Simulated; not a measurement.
## From the elastic tensor of GaIr to moduli and sound speeds

These are results of DFT PBE, scalar-relativistic, plane waves, PAW, not measurements. Settings: 420 eV plane-wave cutoff, Γ-centred 20×20×20 mesh, Fermi-Dirac smearing of 0.15 eV. No spin polarisation.

Space group Pm-3m (No. 221), cubic, a = 3.058 Å. Around Ga lie 8 Ir at 2.65 Å and 6 Ga at 3.06 Å; Ir has 8 Ga at 2.65 Å and 6 Ir at 3.06 Å.

It was relaxed at this level from a cell as deposited in COD. In a metal, frequencies and elastic constants depend on the k mesh and the smearing, soft modes and shear constants most. Spin–orbit coupling is left out, which matters for heavy elements.

Relaxed-ion constants (GPa, on the Cartesian axes of the calculation):
C11 = 246.7, C12 = 200.3, C13 = 200.3, C22 = 246.7, C23 = 200.3, C33 = 246.7, C44 = 62.0, C55 = 62.0, C66 = 62.0 GPa; the others vanish.

Density 15.217 g/cm³; 2 atoms in 28.58 Å³.

* Bulk modulus, Voigt / Reuss / Hill: 215.8 / 215.8 / 215.8 GPa
* Shear modulus, Voigt / Reuss / Hill: 46.5 / 37.2 / 41.8 GPa
* Young's modulus: 118 GPa
* Poisson ratio: 0.409
* Pugh ratio B/G: 5.16 (over 1.75, the rule of thumb for ductile)
* Universal anisotropy index: 1.26
* Longitudinal and transverse sound speeds: 4224 and 1658 m/s
* Debye temperature from the mean sound speed: 231 K

Time and hardware: the PBE elastic-constant run behind this (2 atoms in its input) took 3.9 min (wall time) on one thread of Arm Neoverse V1, with a peak memory of 0.85 GiB. The command was `dft run input.yaml --threads 1 --pin off --max-ram 2560MiB --backend cpu --events-out ev --progress --plain --runs-dir out`. The host was shared, so the time is rough. The program was a development build.
